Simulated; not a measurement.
Input and command of a calculation (plane waves; scalar-relativistic PAW potentials unless the input names others):

```yaml
crystal:
  lattice:
    - [2.8252135038, 0.0, 0.0]
    - [-1.4126067519, 2.4467066654, 0.0]
    - [0.0, 0.0, 4.1570301886]
  atoms:
    - { symbol: W, position: [0.6666666667, 0.3333333333, 0.5] }
    - { symbol: "N", position: [1.0, 0.0, 0.81824904] }
    - { symbol: "N", position: [1.0, 0.0, 0.18175096] }
basis:
  ecutwfc: 420
kpoints:
  mp_grid: { grid: [12, 12, 8] }
hamiltonian:
  xc: pbesol
scf:
  occupations: { method: fermi_dirac, width: 0.3 }
  n_extra_bands: 0
  max_iter: 50
output:
  forces: true
  eigenvalues: true
  stress: true
```

```bash
dft run input.yaml --threads 1 --pin off --max-ram 2560MiB --backend cpu --events-out ev --progress --plain --runs-dir out
```

Problem. What will the program do with this input?

Solution. The program refuses it, because of too few bands (scf.n_extra_bands: not typed → 0). Also changed, but not at fault: scf.occupations: {"method": "gaussian", "width": 0.05} → {"method": "fermi_dirac", "width": 0.3}. With the sound run's settings it is accepted.

Abridged log:
```
Error: inconsistent input (scf.n_extra_bands, scf.occupations.method): n_bands = 12 leaves no empty band above the 12 bands per channel that the deck's 24 electrons occupy, and the occupations search for the Fermi level (a smearing at a finite width, or tetrahedra): a level found among occupied bands alone can fill a metal as an insulator; raise scf.n_extra_bands until at least 13 bands are solved (omitted, it auto-derives to 17) (see scf.n_extra_bands in the input reference)
```